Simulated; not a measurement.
## YbZn

```
Yb Zn
1.0
     3.62900    0.00000    0.00000
     0.00000    3.62900    0.00000
     0.00000    0.00000    3.62900
Yb Zn
1 1
Cartesian
  0.0000 0.0000 0.0000
  1.8145 1.8145 1.8145
```

Atoms are numbered in the order listed.

The cell is COD entry 1523386, as deposited and not checked against the literature; nothing was relaxed.

Where the f shell is localised, expect the real compound to differ from this run without U.

Spin–orbit coupling is left out, though it moves levels of the heavy atoms by tenths of an eV or more.

Methods: DFT, PBE, all-electron LAPW, scalar-relativistic; DFT, PBE, PAW with the program's default frozen-core files, scalar-relativistic.

For LAPW: a Γ-centred 11×11×11 k mesh, Fermi–Dirac smearing of 0.05 eV, basis error target 1 meV/atom, no spin polarisation. PAW takes a cutoff of 420 eV at this cell. The runs share mesh, smearing and spin set-up. Values come from LAPW unless marked.

```json
{
  "Löwdin charges (with 0.26 e of the cell spilling out of the atomic basis, so their sizes and signs hang on that basis)": "Yb1 -0.85, Zn2 1.12 e",
  "Band gap": "none: bands cross the Fermi level, a metal",
  "Volume per atom": "161.3 bohr³"
}
```

Task: Density of states at the Fermi level (0.2 eV bin): what does the calculation give?

Result: 1.59 states/eV per cell.

Task: Give the computed value. Bader charges (from the PAW run).

Result: Yb1 +1.08, Zn2 -1.08 e.

Task: Predict this quantity. Pressure at this cell.

Result: -1.26 GPa.

Time and hardware: of two timed runs behind this (inputs of 2 atoms), the shorter needed 18 s of wall time and the longer 54 s, on one thread of Arm Neoverse V1. Launch command: `dft run input.yaml --threads 1 --pin off --max-ram 3072MiB --backend cpu --events-out ev --progress --plain --runs-dir out`. The hosts were shared, and the program was a development build.
